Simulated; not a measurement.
## NbInO4: how much site disorder can heat buy?

Computed with DFT PBE, scalar-relativistic, plane waves, PAW.

Settings: cutoff 420 eV, Γ-centred mesh 4×4×4 on the computed 24-atom cell, Gaussian smearing of 0.02 eV; no spin polarisation.

The ordered crystal (P2/c, 12.46 Å³/atom, a gap on the mesh of 3.15 eV), relaxed at this level:

```cif
data_structure
_symmetry_space_group_name_H-M 'P 1'
_symmetry_Int_Tables_number 1
_cell_length_a 4.8964
_cell_length_b 5.8743
_cell_length_c 5.1987
_cell_angle_alpha 90.000
_cell_angle_beta 91.050
_cell_angle_gamma 90.000
_cell_volume 149.50
loop_
_atom_site_label
_atom_site_type_symbol
_atom_site_fract_x
_atom_site_fract_y
_atom_site_fract_z
_atom_site_occupancy
Nb1 Nb 0.00000 0.17627 0.25000 1
Nb2 Nb 0.00000 0.82373 0.75000 1
In1 In 0.50000 0.68072 0.25000 1
In2 In 0.50000 0.31928 0.75000 1
O1 O 0.25898 0.62152 0.90008 1
O2 O 0.74102 0.62152 0.59992 1
O3 O 0.74102 0.37848 0.09992 1
O4 O 0.25898 0.37848 0.40008 1
O5 O 0.21313 0.89666 0.43817 1
O6 O 0.78687 0.89666 0.06183 1
O7 O 0.78687 0.10334 0.56183 1
O8 O 0.21313 0.10334 0.93817 1
```

The crystal stands on its own mesh of 6×4×6. The changed cells were relaxed on coarser meshes and computed once more on meshes like the one named, which can leave forces up to 0.25 eV/Å.

In a supercell of 24 atoms, with 4 In and 4 Nb sites, pairs of In and Nb were exchanged at random and each cell relaxed without symmetry:

```json
{"pairs": "1", "E − E(crystal) (eV a cell)": "0.99", "per pair (eV)": "0.99", "gap on mesh (eV)": "2.69"}
{"pairs": "2", "E − E(crystal) (eV a cell)": "1.26", "per pair (eV)": "0.63", "gap on mesh (eV)": "2.57"}
{"pairs": "2", "E − E(crystal) (eV a cell)": "1.31", "per pair (eV)": "0.66", "gap on mesh (eV)": "2.76"}
```

Problem. Estimate the equilibrium share of Nb on In sites against temperature.

Solution. For dilute pairs, mass action gives x_A x_B = exp(−ΔE/k_BT) for the shares of wrong atoms on the two sublattices. Equal numbers of wrong atoms make x on the In sites √(4/4) exp(−ΔE/2k_BT). With ΔE = 0.99 eV from the most dilute cell: 7e-5 at 600 K, 3e-3 at 1000 K, 2e-2 at 1500 K. One per cent is reached near 1240 K, so disorder frozen in from such temperatures can matter, if the crystal still stands there. One draw in a small cell holds the two wrong atoms close to each other and to their images, while the law wants them far apart, so ΔE is uncertain by tenths of an eV, in stiff covalent crystals by an eV or more; vibrations are left out.

Problem. Do the pairs interact, and at what temperature would the most disordered cell pay for itself?

Solution. The cost per pair goes from 0.99 to 0.64 eV (mean of the cells with that many pairs), so pairs lower each other's cost, as in an order–disorder transition where order holds itself up. Choosing 2 of 4 and 2 of 4 sites gives ln Ω = 3.6, so energy and entropy balance at T = ΔE/(k_B ln Ω) = 1.28 eV / (3.6 k_B) ≈ 4200 K; a small cell undercounts Ω and short-range order lowers the energy, while the ordered crystal gains entropy from its own antisites, so this gives only the scale of a transition.

Cost: 6 runs of about 13 core-minutes in all (earlier runs that led there not counted), on AMD EPYC 9R14 (Zen 4) (shared hosts).